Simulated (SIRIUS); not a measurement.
SiTe2, 3 atoms in the cell. Symmetry: P-3m1, No. 164, trigonal system. The conventional cell has a = 3.800 Å, b = 3.800 Å, c = 7.079 Å, α = 90.00°, β = 90.00°, γ = 120.00°. Te (site symmetry 3m) is surrounded by 3 Si at 2.72 Å. Si (site symmetry -3m) has 6 Te at 2.72 Å as nearest neighbours. The cell comes from a database or a generator and needn't be the stable form of this composition.

| Property | Result |
| --- | --- |
| Program | SIRIUS 7.10.0 |
| Task | single point |
| Functional | PBE |
| Potentials or basis | PseudoDojo 0.4.1 PBE standard (scalar relativistic) |
| Cutoff | 1102 eV |
| Density cutoff | 4408 eV |
| k mesh | 8 × 8 × 4 |
| Occupations | fermi-dirac, width 0.05 eV |
| Spin | no spin polarisation |
| Libxc names | ["XC_GGA_X_PBE", "XC_GGA_C_PBE"] |
| Energy tol | 1e-08 Ha |
| Density tol | 1e-06 |
| Mixer | anderson |
| Mixing beta | 0.7 |
| Max scf | 100 |

Potentials or basis: PseudoDojo 0.4.1 PBE standard (scalar relativistic).

Command:

```console
$ upf_to_json Si.upf
$ upf_to_json Te.upf
$ OMP_NUM_THREADS=1 sirius.scf --input=sirius.json --output=out.json --task=0
```

Hardware: 1 thread of Arm Neoverse V1 (shared host).

Task: How long does it take, and how much memory?

Result: Wall time 4.2 min on 1 thread of Arm Neoverse V1, with other jobs on the host, peak memory 0.78 GiB. Counts: scf iterations 16, k points 35, plane waves 7365, bands 27.
